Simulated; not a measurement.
Runs of the program on NiI2. The structure is trigonal, space group R-3m (No. 166). Conventional cell: a = 3.892 Å, b = 3.892 Å, c = 19.634 Å, α = 90.00°, β = 90.00°, γ = 120.00°. I (site symmetry 3m) is surrounded by 3 Ni at 2.78 Å. Ni (site symmetry -3m) has 6 I at 2.78 Å as nearest neighbours.

```tsv
task	level	spin	cell	k mesh	points for each segment of the path	gap on the mesh (eV)	pressure (GPa)	moment (μB)	relaxed volume (Å³/atom)	largest force (eV/Å)
band structure	LDA	collinear, ferromagnetic start	as given	8 × 8 × 8	14	none	-5.6	1.74	-	1.18
relaxation of cell and atoms	LDA	collinear, ferromagnetic start	relaxed	8 × 8 × 8	-	-	0.0	0.99	(a)	-
band structure	LDA	non-collinear, ferromagnetic start, SOC	as given	6 × 6 × 6	14	none	-5.6	1.63	-	(b)
relaxation of cell and atoms	PBEsol	collinear, ferromagnetic start	relaxed	8 × 8 × 8	-	-	0.0	1.90	28.38	-
```

Alike in all rows: potentials or basis built-in PAW; cutoff (eV) 420; smearing fermi-dirac 0.05 eV.

Estimate the missing entries.

(a) 24.93; (b) 1.14.

Caveats: the PAW data sets come from PBE, with cores solved anew for the run's functional, which leaves a small shift of forces and pressure; semilocal functionals often make such compounds metallic where correlation or magnetic order opens a gap, which also shifts bond lengths (some runs); forces of over 1 eV/Å show positions far from the minimum, so gaps and moduli don't describe the material at rest (some runs); the plane-wave basis is chosen anew once the cell has moved, so the energies of steps on either side of that aren't comparable (some runs); spin-orbit coupling is left out, which moves the levels of the heavy elements (some runs); the volume moved by -13 % from the deposited cell, more than functionals usually miss (some runs); the thresholds are loose for stress (some runs).

A k mesh can miss the band edges, and rows without SOC leave out spin-orbit coupling on I.

A gap of «none» marks a metal or a gap under the smearing width.

Wall times with 3 atoms in the input: LDA band structure, 1.7 min; PBEsol cell relaxation, 2.5 min; LDA cell relaxation, 2.6 min; LDA band structure with spin-orbit coupling, 12 min. They ran on 2 threads of Intel Xeon at 2.5 GHz (Skylake/Cascade Lake). Launch command: `dft run input.yaml --threads 2 --pin off --max-ram 5632MiB --backend cpu --events-out ev --progress --plain --runs-dir out`. The times give a sense of scale, and aren't a controlled comparison. The hosts were shared, so the times are rough. The program was a development build.
